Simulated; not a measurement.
A plane-wave DFT run (scalar-relativistic PAW potentials unless the input names others): input and command.

```yaml
crystal:
  lattice:
    - [2.7190554922, 0.0, 0.0]
    - [-1.3595277461, 2.3547711306, -0.0588692783]
    - [0.0, -0.1101983262, 4.4079330487]
  atoms:
    - { symbol: Ir, position: [0.6666666667, 0.3333333333, 0.75] }
    - { symbol: Ir, position: [0.3333333333, 0.6666666667, 0.25] }
basis:
  ecutwfc: 420
kpoints:
  mp_grid: { grid: [24, 24, 14] }
  KSPACING: 400
hamiltonian:
  xc: pbesol
scf:
  occupations: { method: gaussian, width: 0.15 }
  max_iter: 60
output:
  forces: true
  eigenvalues: true
  stress: true
```

```bash
dft run input.yaml --threads 1 --pin off --max-ram 2560MiB --backend cpu --events-out ev --progress --plain --runs-dir out
```

**Question.** Will this input run?

**Answer.** The program refuses it, because of a keyword of another program (kpoints.KSPACING: not typed → 400). Without that key it is accepted.

Abridged log:
```
Error: YAML parse error: error: line 13 column 3: unknown field `KSPACING`, expected one of mp_grid, list, band_path, initial_grid, further_shifts
  --> <input>:13:3
   |
11 | kpoints:
12 |   mp_grid: { grid: [24, 24, 14] }
13 |   KSPACING: 400
   |   ^ unknown field `KSPACING`, expected one of mp_grid, list, band_path, initial_grid, further_shifts
14 | hamiltonian:
15 |   xc: pbesol
   |
```